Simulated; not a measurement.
## Calculated with an electronic-structure code: Ti5Te4, settings compared

Input:

```yaml
crystal:
  lattice:
    - [0.0, 0.0, 3.783306]
    - [5.097233, -5.097233, 1.891653]
    - [5.097233, 5.097233, -1.891653]
  atoms:
    - { symbol: Te, position: [0.2797, 0.7792, 0.3386] }
    - { symbol: Te, position: [0.0589, 0.6614, 0.7792] }
    - { symbol: Te, position: [0.7203, 0.2208, 0.6614] }
    - { symbol: Te, position: [0.9411, 0.3386, 0.2208] }
    - { symbol: Ti, position: [0.0, 0.0, 0.0] }
    - { symbol: Ti, position: [0.3752, 0.9392, 0.6896] }
    - { symbol: Ti, position: [0.3144, 0.3104, 0.9392] }
    - { symbol: Ti, position: [0.6248, 0.0608, 0.3104] }
    - { symbol: Ti, position: [0.6856, 0.6896, 0.0608] }
  symmetry: { tolerance: 0.0003 }
kpoints:
  mp_grid: { grid: [5, 5, 5], shift: [0, 0, 0] }
magnetization:
  spin_polarized: false
scf:
  occupations: { method: gaussian, width: 0.0178 }
hamiltonian:
  pseudopotentials: { kind: paw }
  xc: pbe
basis:
  ecutwfc: 420
output:
  forces: true
  stress: true
  eigenvalues: true
  write_density: true
  write_potential: true
  elf: true
  volumetric_format: npy
```

Launch command:

```bash
dft run input.yaml --threads 1 --pin off --max-ram 2560MiB --backend cpu --events-out ev --progress --plain --runs-dir out
```

Origin of the cell: a database entry, scaled a little.

Output of this run (shortened):

```
SCF iter   1: F=—  HF=-40424.344170 eV  Δρ=3.73e-3  dr2=1.69e-2  defer=1
SCF iter   2: F=—  HF=-40424.341986 eV  Δρ=1.56e-3  dr2=3.71e-3  defer=138
SCF iter   3: F=—  HF=-40424.340859 eV  Δρ=3.31e-4  dr2=2.85e-4  defer=138
SCF iter   4: F=—  HF=-40424.340826 eV  Δρ=1.20e-4  dr2=3.06e-5  defer=138
SCF iter   5: F=—  HF=-40424.340702 eV  Δρ=2.75e-5  dr2=1.24e-6  defer=138
SCF iter   6: F=—  HF=-40424.340702 eV  Δρ=9.40e-6  dr2=1.63e-7  defer=138
SCF iter   7: F=-40424.340702 eV  HF=-40424.340702 eV  Δρ=2.07e-6  dr2=6.16e-9
SCF 1 converged in 7 iterations: F = -40424.340702 eV  dr2 = 6.16e-9
SCF converged after 7 iterations
Free energy (F): -40424.340702 eV
Harris-Foulkes:  -40424.340702 eV  (|F-HF|=1.80e-9)
Internal energy: -40424.339383 eV  (E = F + TS)
E sigma→0 (E₀):  -40424.340043 eV
Entropy (-TS):   -0.001319 eV (-0.147 meV/atom)
Fermi energy:    12.758217 eV
--- Per-component energies (eV) ---
  E_band       = -1671.500168
  E_kinetic    = 2091.465806
  E_local      = -9146.706686  (includes V_loc(G=0)·N_el)
  E_nonlocal   = -1193.242352
  E_hartree    = 4995.980419
  E_xc         = -988.360048
  E_vxc        = -1032.030369  (∫ρ·V_xc dr)
  E_paw        = -23893.279542  (= ΣΔE_a)
  E_vpaw       = -2382.949829  (= ΣTr[D̂ρ^β])
  E_aug_tail   = -0.000118  (compensation charges beyond the density's cutoff)
  E_ewald      = -12290.196862
  E_smearing   = -0.001319  (= −TS)
  Σ components = -40424.340702   (vs F -40424.340702, Δ=0.00e0)
--- Forces (eV/Å), atoms counted from 1 ---
  atom   1  Te    -0.187260    -0.032144     0.000000
  atom   2  Te     0.032144    -0.187260     0.000000
  atom   3  Te     0.187260     0.032144     0.000000
  atom   4  Te    -0.032144     0.187260     0.000000
  atom   5  Ti    -0.000000    -0.000000    -0.000000
  atom   6  Ti    -0.004945     0.235586     0.000000
  atom   7  Ti    -0.235586    -0.004945     0.000000
  atom   8  Ti     0.004945    -0.235586     0.000000
  atom   9  Ti     0.235586     0.004945     0.000000
  max |Σ_I F_I| component: 5.55e-17 eV/Å
--- Stress (GPa, compression-positive) ---
       -0.049180       0.000000       0.000000
       -0.000000      -0.049180       0.000000
       -0.000000       0.000000      -1.423034
  P = ⅓ Tr σ = -0.5071 GPa (-5.071 kbar)
```

The same input was run again with these changes:

1. `hamiltonian.pseudopotentials` { kind: paw } → { kind: paw, source: jth }; `scf.occupations.width` 0.0178 → default; `scf.occupations.method` gaussian → tetrahedron_uncorrected; `crystal.symmetry` { tolerance: 0.0003 } → { detect: false }
2. `hamiltonian.xc` pbe → rpbe
3. `hamiltonian.pseudopotentials` { kind: paw } → { kind: nc, accuracy: standard }; `scf.occupations.method` gaussian → fermi_dirac; `scf.occupations.width` 0.0178 → 0.001; `magnetization` { spin_polarized: false } → { spin_polarized: true } (starts: random); typed moments: Te1 1, Te2 -2, Te3 0.5, Te4 -1, Ti5 0.5, Ti6 0.5, Ti7 1, Ti8 1, Ti9 4
4. `scf.lower_state_search` default → standard; `scf.initial_density.chi_scale` default → 0.0

```
 run        end  SCF iterations  P (GPa)  max force component (eV/Å)  moment (μB)  ΔE(σ→0) (meV/atom)
base  converged               7    -0.51                       0.236            –                   0
   1  converged              18     0.07                       0.247            –                   –
   2  converged               7     1.86                       0.218            –                   –
   3  converged              28    -5.72                       0.183         0.18                   –
   4  converged              11    -0.51                       0.236            –                0.00
```

Energies are compared only where functional, datasets, charge and starting cell are the same.

Caveats of the base run: no moments, though an odd count or open d shells may carry them; no spin-orbit coupling, though heavy elements are present; the k mesh is coarse if the cell is a metal.

Run 1: the cutoff lies below the datasets' advice.
Run 2: forces of this functional can be a tenth off on datasets made under PBE.
Run 3: a starting moment was lost; the cutoff lies below the datasets' advice.

The base run took 30 s on 1 thread of Arm Neoverse V1, on a shared host, peak memory 0.55 GiB, from the program's own first density.
